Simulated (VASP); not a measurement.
## GaAs: single point with PBE

GaAs:

```
CELL_PARAMETERS angstrom
3.99359 0.00000 0.00000
-1.99680 3.45855 0.00000
0.00000 0.00000 6.58611
ATOMIC_POSITIONS crystal
As 0.66667 0.33333 0.87402
As 0.33333 0.66667 0.37402
Ga 0.66667 0.33333 0.49998
Ga 0.33333 0.66667 0.99998
```

Measurements of this composition are mostly on another form, of space group No. 216.

| Property | Result |
| --- | --- |
| Program | VASP 6.6.1 |
| Task | single point |
| Functional | PBE |
| Potentials or basis | VASP PAW PBE potentials, release 64 (As, Ga_d) |
| Cutoff | 520 eV |
| k mesh | 8 × 8 × 4 |
| Occupations | gaussian, width 0.024 eV |
| Spin | no spin polarisation |
| Further INCAR settings | ALGO = Fast; EDIFF = 1e-06; NBANDS = 26 |

```json
{
  "Pressure": "2.9 GPa",
  "Largest force": "0.015 eV/Å",
  "Band gap on the k mesh": "0.47 eV, direct"
}
```

Forces in eV/Å, atoms in the order of the input:
```
As   0.000  0.000 -0.015
As   0.000  0.000 -0.015
Ga   0.000  0.000  0.015
Ga   0.000  0.000  0.015
```

Stress tensor (GPa, compression positive):
```
2.98 0.00 0.00
0.00 2.98 0.00
0.00 0.00 2.87
```

Levels at points of the mesh, in eV from the valence-band top:
| k point | band 14 | band 15 | band 16 | band 17 | band 18 | band 19 | band 20 | band 21 | band 22 | band 23 |
| --- | --- | --- | --- | --- | --- | --- | --- | --- | --- | --- |
| (0.00, 0.00, 0.00) | -1.25 | -1.25 | -0.18 | 0.00 | 0.00 | 0.47 | 0.71 | 3.48 | 3.48 | 3.84 |
| (0.50, 0.00, 0.00) | -5.85 | -4.11 | -2.72 | -2.42 | -1.22 | 1.32 | 2.29 | 3.79 | 4.55 | 5.53 |
| (0.00, 0.00, 0.50) | -4.27 | -0.71 | -0.71 | -0.71 | -0.71 | 1.43 | 1.43 | 4.29 | 4.29 | 4.29 |
| (0.50, 0.00, 0.50) | -6.73 | -2.21 | -2.21 | -2.09 | -2.09 | 1.28 | 1.28 | 2.91 | 2.91 | 6.81 |

Run time: 72 s on 1 thread of Intel(R) Xeon(R) Platinum 8259CL CPU @ 2.50GHz (Skylake/Cascade Lake) (shared host), peak memory 0.23 GiB.

A k mesh can miss the band edges. A hybrid or GW would open this gap; PBE tends to underestimate it.
